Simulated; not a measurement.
# CeSiO₄: field gradients at two levels of theory

Cell: a COD entry, ions relaxed with PBE at fixed cell.

```
Ce Si O
1.0
    -3.47820    3.47820    3.09765
     3.47820   -3.47820    3.09765
     3.47820    3.47820   -3.09765
Ce Si O
2 2 8
Direct
  0.75000 0.25000 0.50000
  0.00000 0.00000 0.00000
  0.25000 0.75000 0.50000
  0.50000 0.50000 0.00000
  0.15062 0.33117 0.81945
  0.08117 0.76173 0.68055
  0.51173 0.33117 0.18055
  0.08117 0.40062 0.31945
  0.59938 0.91883 0.68055
  0.66883 0.84938 0.18055
  0.23827 0.91883 0.31945
  0.66883 0.48827 0.81945
```

Atoms are numbered from 1 in the order listed; like atoms form one site, named after its first atom.

First run. The numbers come from a DFT calculation (PBE, plane waves and PAW, scalar-relativistic, 420 eV cutoff, Γ-centred 5×5×5 k-points, Fermi–Dirac smearing 0.02 eV).

```tsv
site	atom	V_zz (10²¹ V/m²)	η
Ce	1	-0.054	0.00
Si	3	-1.81	0.00
O	5	4.19	0.54
```

Second run. The same atoms and settings, except that the functional is r2SCAN and the cutoff is 500 eV.

Task: What does the second run give?

Result: 

| site | atom | V_zz | η | change of V_zz |
| --- | --- | --- | --- | --- |
| Ce | 1 | 0.34 | 0.00 | +0.39 |
| Si | 3 | -1.87 | 0.00 | -0.06 |
| O | 5 | 4.20 | 0.51 | +0.01 |

The largest change of V_zz is on Ce, from -0.054 to 0.34. In per cent, |V_zz| changes by +3 on Si, 0 on O (all sites that start above 0.5). V_zz changes sign on Ce (same axis).

Without spin–orbit coupling the gradients at and beside Ce can be off by some per cent, at some sites by more.
For the first run: At this cell the PBE pressure is 7 GPa, so with PBE the cell would grow if it were relaxed.
For the second run: The largest force is 0.4 eV/Å, so the atoms aren't at the calculated equilibrium and relaxing them would move these values.

Timing: of two timed runs behind this (inputs of 12 atoms), the shorter needed 30 s of wall time and the longer 52 s, on one thread of Arm Neoverse V2. Launch command: `dft run input.yaml --threads 1 --pin off --max-ram 2560MiB --backend cpu --events-out ev --progress --plain --runs-dir out`. The hosts were shared, so the times are rough. The program was a development build.
